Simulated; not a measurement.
The system is ZrO2.

```
CELL_PARAMETERS angstrom
5.26000 0.00000 0.00000
0.00000 5.06800 0.00000
0.00000 0.00000 5.07700
ATOMIC_POSITIONS crystal
Zr 0.53000 0.73300 0.25000
Zr 0.47000 0.26700 0.75000
Zr 0.03000 0.26700 0.25000
Zr 0.97000 0.73300 0.75000
O 0.72900 0.46300 0.50000
O 0.27100 0.53700 0.00000
O 0.22900 0.53700 0.50000
O 0.77100 0.46300 0.00000
O 0.86100 0.93200 0.39400
O 0.13900 0.06800 0.89400
O 0.36100 0.06800 0.39400
O 0.63900 0.93200 0.89400
```

Measurements of this composition are mostly on another form, of space group No. 14.

| Quantity | Value |
| --- | --- |
| Program | unnamed code |
| Task | relaxation of cell and atoms |
| Functional | revPBE |
| Dispersion | D3(BJ) |
| Potentials or basis | built-in PAW |
| Cutoff | 420 eV (not typed: the program's choice for these potentials) |
| k mesh | 5 × 5 × 5 |
| Occupations | fermi-dirac, width 0.05 eV |
| Spin | no spin polarisation |

At the start: volume 11.28 Å³/atom.

Where does the relaxation end?

It ends after 9 steps and the volume is 11.35 Å³/atom (+0.6 %); space group Pca2_1 (No. 29, to 0.05 Å).

The path:
| step | energy change (eV) | largest force (eV/Å) | volume (Å³) |
| --- | --- | --- | --- |
| 1 | 0.0000 | 0.2555 | 135.34 |
| 2 | -0.0172 | 0.1209 | 136.72 |
| 3 | -0.0216 | 0.0800 | 136.62 |
| 4 | -0.0246 | 0.1307 | 136.41 |
| 5 | -0.0276 | 0.0331 | 136.09 |
| 6 | -0.0275 | 0.0035 | 136.16 |
| 7 | -0.0309 | 0.0034 | 136.16 |
| 8 | -0.0308 | 0.0007 | 136.19 |
| 9 | -0.0309 | 0.0006 | 136.19 |

Final structure:
```
Zr O
1.0
     5.28422    0.00000    0.00000
     0.00000    5.06440    0.00000
     0.00000    0.00000    5.08894
Zr O
4 8
Direct
  0.53147 0.73281 0.25375
  0.46853 0.26719 0.75375
  0.03147 0.26719 0.25375
  0.96853 0.73281 0.75375
  0.73219 0.46045 0.50183
  0.26781 0.53955 0.00183
  0.23219 0.53955 0.50183
  0.76781 0.46045 0.00183
  0.86938 0.92839 0.38843
  0.13062 0.07161 0.88843
  0.36938 0.07161 0.38843
  0.63062 0.92839 0.88843
```

Caveat: the plane-wave basis is chosen anew once the cell has moved, so the energies of steps on either side of that aren't comparable; the pressure holds a Pulay correction of +0.6 GPa for the finite cutoff; the PAW data sets come from PBE, with cores solved anew for the run's functional, which leaves a small shift of forces and pressure.

Timing: a run of the revPBE+D3(BJ) cell relaxation behind this (12 atoms in its input) took 63 s on 4 threads of Arm Neoverse V1, with a peak memory of 0.56 GiB. Launch command: `dft run input.yaml --threads 4 --pin off --max-ram 11264MiB --backend cpu --events-out ev --progress --plain --runs-dir out`. The host was shared with other jobs. The program was a development build.
